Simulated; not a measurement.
# ZrPt under pressure: fit and missing row

ZrPt, Pm-3m, a = 3.342 Å. The structure is a COD entry; whether it is the stable form wasn't checked. The program: r2SCAN, PAW, 500 eV, Γ-centred 12×12×12 mesh on 2 atoms, Gaussian smearing 0.10 eV; no spin polarisation. Cell and atoms are relaxed at each pressure, and no other structure is tried, so the rows at high pressure may lie past a change of phase.

```tsv
V (Å³/atom)	P (GPa)
?	59.93
16.402	29.99
17.352	15.00
17.901	8.00
18.353	3.00
18.657	-0.03
18.984	-3.00
```

**Question.** Take V0 = 18.657 Å³/atom, count pressures from its P0 = -0.03 GPa, fit the third-order Birch–Murnaghan form to the other rows, and predict the missing volume.

**Answer.** With the Eulerian strain f = ½[(V0/V)^(2/3) − 1] and y = (P − P0)/[3f(1 + 2f)^(5/2)], the form is the line y = B0 + 1.5 B0 (B0′ − 4) f. Rows (f, y): 0.04484, 180.0; 0.02476, 179.3; 0.01398, 178.7; 0.00551, 178.3; -0.00576, 176.9. Means f = 0.01667, y = 178.64; Σ(Δf)² = 0.001494, ΣΔfΔy = 0.08631; the slope is their ratio. y = 177.7 + 57.78 f GPa, so B0 = 177.7 GPa and B0′ = 4 + 2 × (57.78)/(3 × 177.7) = 4.22. P = 59.93 GPa is met at f = 0.07678 (y = 182.14), so V = V0 (1 + 2f)^(−3/2) = 15.059 Å³/atom. The run gave 15.045 Å³/atom, so the fit is 0.014 Å³/atom too high, 0.36 % of the span of the series, against an rms of 0.001 Å³/atom on the fitted rows. The row lies outside the fitted range. A fourth-order term fitted to the same rows gives P = 59.32 GPa at this row's volume (the line 60.29, the run 59.93), no gain. Also, this row ran on the mesh 14×14×14, its neighbour on 12×12×12, which can shift it a little.

The mesh isn't the same in all rows (12×12×12, 14×14×14). Spin–orbit coupling is left out, which can shift energies with elements as heavy as these.

Timing: 7 of the runs behind this (inputs of 2 atoms) needed 25 to 50 s of wall time each (median 34 s), on one thread (processor not recorded). Of these: r2SCAN cell relaxation, 39 s. The program was a development build.
